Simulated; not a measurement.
## Does this entry for Na₂AlSi₃HO₉ lie near equilibrium?

The cell is an entry of the Crystallography Open Database (COD), taken as it stands.

```cif
data_structure
_symmetry_space_group_name_H-M 'P 1'
_symmetry_Int_Tables_number 1
_cell_length_a 7.1814
_cell_length_b 7.2474
_cell_length_c 8.6432
_cell_angle_alpha 80.229
_cell_angle_beta 79.230
_cell_angle_gamma 64.328
_cell_volume 396.29
loop_
_atom_site_label
_atom_site_type_symbol
_atom_site_fract_x
_atom_site_fract_y
_atom_site_fract_z
_atom_site_occupancy
Na1 Na 0.38650 0.78360 0.94450 1
Na2 Na 0.61350 0.21640 0.05550 1
Na3 Na 0.23880 0.58420 0.55670 1
Na4 Na 0.76120 0.41580 0.44330 1
Al5 Al 0.05100 0.19390 0.14530 1
Al6 Al 0.94900 0.80610 0.85470 1
Si7 Si 0.19470 0.05800 0.63650 1
Si8 Si 0.80530 0.94200 0.36350 1
Si9 Si 0.41840 0.90420 0.30680 1
Si10 Si 0.58160 0.09580 0.69320 1
Si11 Si 0.11020 0.59780 0.18840 1
Si12 Si 0.88980 0.40220 0.81160 1
H13 H 0.41470 0.56730 0.25350 1
H14 H 0.58530 0.43270 0.74650 1
O15 O 0.13550 0.86690 0.71540 1
O16 O 0.86450 0.13310 0.28460 1
O17 O 0.47380 0.66740 0.34940 1
O18 O 0.52620 0.33260 0.65060 1
O19 O 0.99440 0.27990 0.65180 1
O20 O 0.00560 0.72010 0.34820 1
O21 O 0.30000 0.00190 0.14810 1
O22 O 0.70000 0.99810 0.85190 1
O23 O 0.02120 0.42240 0.20460 1
O24 O 0.97880 0.57760 0.79540 1
O25 O 0.37400 0.04540 0.72970 1
O26 O 0.62600 0.95460 0.27030 1
O27 O 0.04310 0.76300 0.03530 1
O28 O 0.95690 0.23700 0.96470 1
O29 O 0.35940 0.50140 0.18040 1
O30 O 0.64060 0.49860 0.81960 1
O31 O 0.26760 0.04530 0.44850 1
O32 O 0.73240 0.95470 0.55150 1
```

Atom numbers follow the list; atoms alike are taken as one site, whose name carries the number of the first.

Computed with an electronic-structure code: DFT, PBE, plane waves and PAW, scalar-relativistic, 420 eV cutoff, Γ-centred 3×3×3 k-points, Fermi–Dirac smearing 0.02 eV.

**Question.** Do the atoms and the cell lie near the calculated equilibrium?

**Answer.** No. The largest force is 1.8 eV/Å, on atom 11 (Si: 4 O at 1.61–1.65 Å), and the pressure is 4.6 GPa. The atoms have to be relaxed before gradients are taken from this entry.

The run behind this (32 atoms in its input) took 80 s of wall time on one thread of Arm Neoverse V1. Command: `dft run input.yaml --threads 1 --pin off --max-ram 3072MiB --backend cpu --events-out ev --progress --plain --runs-dir out`. The host was shared with other jobs. The program was a development build.
